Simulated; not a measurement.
# SrCd under strain

Method: DFT PBE, scalar-relativistic, plane waves, PAW. (420 eV cutoff, 10×10×10 k-mesh, Gaussian smearing of 0.10 eV, no spin polarisation)

Reference structure (relaxed):

```
Sr Cd
1.0
     4.07215    0.00000    0.00000
     0.00000    4.07215    0.00000
     0.00000    0.00000    4.07215
Sr Cd
1 1
Direct
  0.50000 0.50000 0.50000
  0.00000 0.00000 0.00000
```

Deformation: shear that moves c along a by the strain times its height over the a-b plane, the cell held and the atoms relaxed, all within the symmetry that the strain leaves. Energies are extrapolated to zero smearing.

| strain (%) | ΔE (meV/atom) | a (Å) | b (Å) | c (Å) |
| --- | --- | --- | --- | --- |
| +0.0 | 0.0 | 4.072 | 4.072 | 4.072 |
| +2.0 | 0.8 | 4.072 | 4.072 | 4.073 |
| +4.0 | 3.2 | 4.072 | 4.072 | 4.075 |
| +6.0 | 7.4 | 4.072 | 4.072 | 4.079 |
| +8.0 | 13.4 | 4.072 | 4.072 | 4.085 |
| +12.0 | 30.5 | 4.072 | 4.072 | 4.101 |

Q: Does one stiffness describe the whole range?

A: No: the innermost pair of points gives (1/V) d²E/dε² = 18 GPa and a cubic fit over all points 21 GPa, so terms beyond the third order count over this range.

Run times: 6 of the runs behind this (PBE single point; inputs of 2 atoms) took 2.7 to 10 s of wall time each (median 9.4 s), on one thread (processor not recorded). The program was a development build.
